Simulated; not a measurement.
## EuTe: elastic constants from stress and strain

```yaml
crystal:
  lattice:
    - [0.00000, 3.29200, 3.29200]
    - [3.29200, 0.00000, 3.29200]
    - [3.29200, 3.29200, 0.00000]
  atoms:
    - { symbol: Eu, position: [0.00000, 0.00000, 0.00000] }
    - { symbol: Te, position: [0.50000, 0.50000, 0.50000] }
```

Atom numbers follow the list: Eu1, Te2.

The cell is COD entry 9008635, as deposited and not checked against the literature; nothing was relaxed.

Semilocal functionals without a Hubbard term describe localised f shells poorly; where the shell is localised, the real material differs.

The magnetic state is the one reached from the start moments; no search over orders was made, so it needn't be the ground state.

Spin–orbit coupling is left out, though it moves levels of the heavy atoms by tenths of an eV or more.

Method: DFT, PBE, all-electron LAPW, scalar-relativistic.

Numerical set-up: a Γ-centred 11×11×11 k mesh, Fermi–Dirac smearing of 0.05 eV, basis error target 0.5 meV/atom, spin-polarised from start moments Eu1 7 μB.

The unstrained cell is at -0.62 GPa. Large strains and very small stresses are left out. Each strain is applied once, with fractional coordinates held (clamped ions), and σ below is the change of stress, positive in tension. One finite strain gives stress–strain coefficients at this pressure with an error of the order of the strain times third-order constants, a few per cent for each per cent of strain. In a metal the k mesh adds noise of tens of per cent to soft shears.

(1) With x and y strained by -1.5 %, z held, the run gives σxx = -1.43 GPa, σzz = -0.15 GPa and εxx = εyy = -0.0150. Which stiffness follows?

(2) What do those two numbers (x and y strained by -1.5 %, z held) give for C11, and is the cell stable to tetragonal shear?

Answers

(1) C12 = σzz/(2εxx) = 5 GPa and C11 + C12 = σxx/εxx = 95 GPa.

(2) C11 = 95 − 5 = 90 GPa and C11 − C12 = 85 GPa: positive, so stable to it.

Run times: of two timed runs behind this (inputs of 2 atoms), the shorter took 79 s of wall time and the longer 2.8 min, on one thread (processor not recorded). The program was a development build.
